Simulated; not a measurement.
Relaxed bulk Na2Au, space group I4/mcm (No. 140):

```cif
data_structure
_symmetry_space_group_name_H-M 'P 1'
_symmetry_Int_Tables_number 1
_cell_length_a 5.9364
_cell_length_b 5.9364
_cell_length_c 5.9364
_cell_angle_alpha 103.349
_cell_angle_beta 103.349
_cell_angle_gamma 122.564
_cell_volume 154.63
loop_
_atom_site_label
_atom_site_type_symbol
_atom_site_fract_x
_atom_site_fract_y
_atom_site_fract_z
_atom_site_occupancy
Na1 Na 0.17260 0.67260 0.84519 1
Na2 Na 0.67260 0.82740 0.50000 1
Na3 Na 0.82740 0.32740 0.15481 1
Na4 Na 0.32740 0.17260 0.50000 1
Au1 Au 0.75000 0.75000 0.00000 1
Au2 Au 0.25000 0.25000 0.00000 1
```

Miller indices refer to the conventional cell of I4/mcm (No. 140), a = 7.363 Å, b = 7.363 Å, c = 5.705 Å, α = 90.00°, β = 90.00°, γ = 90.00°.

Consider the (100) slab of 9 planes, 9.8 Å thick with 15 Å of vacuum as cut; outer planes Au (top) and Na (bottom), all atoms relaxed.

Computed with DFT PBE, scalar-relativistic, plane waves, PAW. Plane waves to 420 eV, a k mesh through Γ of 6×5×1 on the computed 18-atom cell and Gaussian smearing (0.10 eV); no spin polarisation. The cell repeats along c with a dipole correction in the vacuum.

Read from the bulk's Fermi level, the relaxed top face's work function is 3.79 eV: the slab is thin for this quantity. The slab's inner planes relax by over 3 % too, so it holds no bulk-like region.

**Question.** Give the surface energy (mean of both faces).

**Answer.** 0.44 J/m².

**Question.** Predict the work function.

**Answer.** 3.95 eV (top), 2.75 eV (bottom).

**Question.** Estimate the dipole of the slab along +c, per cell.

**Answer.** -0.28 e·Å.

**Question.** The top two planes lie 1.271 Å apart in the bulk. How does relaxation change this?

**Answer.** The spacing becomes 0.864 Å (-32.0 %).

Spin-orbit coupling is left out, which matters for the bands of heavy elements.

γ = (E_slab − N·E_bulk)/2A = 2.300 eV / (2 × 42.00 Å²) = 27.4 meV/Å² = 0.44 J/m², with N = 18 atoms. The top two spacings change in opposite senses (-32.0 and +18.4 %). The faces differ by 1.20 eV because the slab carries a dipole: a dipole layer of p per area A shifts the vacuum level by e·p/(ε0·A) = 180.95 V·Å × 0.2783 e·Å / 42.00 Å² = 1.20 eV.

The two faces differ mainly because gold is far more electronegative than sodium. Charge drawn from Na towards Au leaves the Au-terminated side negative and the Na-terminated side positive, which matches the sign of the slab dipole and the work functions of 3.95 eV and 2.75 eV. The Na face thus behaves much like elemental sodium, while the Au face stays well below elemental gold, probably because its outermost Au atoms sit on an electron-rich, sodium-dominated lattice.

The -32.0 % change in the top spacing suggests that the Au atoms, having lost their outer Na neighbours, sink towards the Na plane beneath. This strengthens the remaining polar Au–Na contacts and brings the negative layer closer to its positive counterpart, which should weaken the surface dipole. The expansion below it lies between two Na planes, where bonding is soft and cation repulsion offers little resistance to separation. The mean surface energy of 0.44 J/m² doesn't show which termination is the more costly, nor whether a symmetric Na-terminated slab would be favoured.

Wall-clock times, where recorded: PBE cell relaxation (6 atoms), 40 s; PBE single point (2 runs, 6 to 18 atoms), 11 to 80 s each; PBE relaxation (18 atoms), 5 min. They ran on 4 threads of Arm Neoverse V1. Launch command: `dft run input.yaml --threads 4 --pin off --max-ram 10240MiB --backend cpu --events-out ev --progress --plain --runs-dir out`. Each time covers all that its run computed. The hosts were shared with other jobs. The program was a development build.
